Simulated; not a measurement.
The system is NbAl3.

```
Nb Al
1.0
    -1.91698    1.91698    4.29245
     1.91698   -1.91698    4.29245
     1.91698    1.91698   -4.29245
Nb Al
1 3
Cartesian
  0.0000 0.0000 0.0000
  1.9170 0.0000 2.1462
  0.0000 1.9170 2.1462
  0.0000 0.0000 4.2925
```

The cell comes from a database or a generator and needn't be the stable form of this composition.

Base run:

- Program: an electronic-structure code
- Functional: PBEsol
- Potentials or basis: all-electron LAPW, scalar-relativistic
- Cutoff: 207 eV
- Density cutoff: 826 eV
- Basis error allowed: 0.001 eV/atom
- k mesh: 10 × 10 × 10
- Occupations: fermi-dirac, width 0.05 eV
- Spin: no spin polarisation

Its results: pressure -1.0 GPa.

**Question.** The run is repeated on the same cell with these changes: functional from PBEsol to LDA; basis error allowed from 0.001 eV/atom to 0.002 eV/atom. What comes out?

**Answer.** Pressure -4.0 GPa.

Not every run made on this cell is shown here.

Wall times with 4 atoms in the input: LDA band structure, 26 s on 2 threads of Arm Neoverse V1; PBEsol single point, 31 s on 2 threads of Intel Xeon Platinum 8259CL (Skylake/Cascade Lake). This isn't a like-for-like benchmark. The hosts were shared with other jobs. The program was a development build.
